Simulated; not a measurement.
A plane-wave DFT run (scalar-relativistic PAW potentials unless the input names others): input and command.

```yaml
crystal:
  lattice:
    - [3.0640472894, 0.0, 0.0]
    - [-1.5320236447, 2.653542791, 0.0]
    - [0.0, 0.0, 15.1185180878]
  atoms:
    - { symbol: Ti, position: [0.3333333333, 0.6666666667, 0.8441961019] }
    - { symbol: Ti, position: [0.6666666667, 0.3333333333, 0.3441961019] }
    - { symbol: Ti, position: [0.6666666667, 0.3333333333, 0.1558038981] }
    - { symbol: Ti, position: [0.3333333333, 0.6666666667, 0.6558038981] }
    - { symbol: Ti, position: [0.0, 0.0, 0.0] }
    - { symbol: Ti, position: [0.0, 0.0, 0.5] }
    - { symbol: C, position: [0.6666666667, 0.3333333333, 0.914162628] }
    - { symbol: C, position: [0.3333333333, 0.6666666667, 0.414162628] }
    - { symbol: C, position: [0.6666666667, 0.3333333333, 0.585837372] }
    - { symbol: C, position: [0.3333333333, 0.6666666667, 0.085837372] }
basis:
  ecutwfc: 500
kpoints:
  mp_grid: { grid: [12, 12, 4] }
hamiltonian:
  xc: r2scan
scf:
  occupations: { method: gaussian, width: 0.1 }
  max_iter: 3
output:
  forces: true
  eigenvalues: true
  stress: true
```

```bash
dft run input.yaml --threads 2 --pin off --max-ram 5120MiB --backend cpu --events-out ev --progress --plain --runs-dir out
```

Abridged log:
```
Basis set: ecut = 500 eV, 3151 PW (Γ), exchange–correlation on 96×96×480 points (64 copies of the dense FFT grid, shifted against one another)
Bands: 54, of which v1, the nominal top of the filled ones, is band 44 counted from 1 (43 counted from 0)
Symmetry: 24 space group operations
k-points: 57 of 576
SCF iter   1: F=—  HF=-16040.915144 eV  |F-HF|=—  |Δ(HF+E_count)|=         —  Δρ=1.75e-2  dr2=3.95e-1  dr2_τ=6.43e-1  ethr=1.77e-3  ⟨swp⟩=5.7  Hψ=27265  notcnv=0
SCF iter   2: F=—  HF=-16041.128810 eV  |F-HF|=—  |Δ(HF+E_count)|=   2.14e-1  Δρ=6.22e-3  dr2=3.62e-2  dr2_τ=6.83e-3  ethr=4.49e-4  ⟨swp⟩=5.3  Hψ=19765  notcnv=0
SCF iter   3: F=—  HF=-16041.137396 eV  |F-HF|=—  |Δ(HF+E_count)|=   8.59e-3  Δρ=3.63e-3  dr2=1.26e-2  dr2_τ=6.44e-4  ethr=4.12e-5  ⟨swp⟩=4.6  Hψ=16042  notcnv=0
```

Question: What is wrong with this input?

Answer: The fault is too few SCF iterations (scf.max_iter: not typed → 3, the first being the value of the sound run). Setting it back cures it. The log, from which this was withheld above, says: «Error: did not converge after 3 iterations: dr2 = 1.26e-2 (threshold 1.00e-7), under the density mixer `msr1`, which `scf.mixing.algorithm: auto` chose by the deck's other keys (type `scf.mixing.algorithm: msr1` to keep it); raise `scf.max_iter`, which need not help a stalled SCF, or adjust the mixing (`scf.mixing`) or, under a smearing, its width (`scf.occupations.width` …» The run stopped without converging. A reference run from the same start on usual settings converged with pressure 0.00 GPa, largest force 0.002 eV/Å, no gap on the mesh.

Time: 30 s on 2 threads of Intel(R) Xeon(R) Processor @ 2.50GHz (Skylake/Cascade Lake) (shared host), peak memory 0.84 GiB.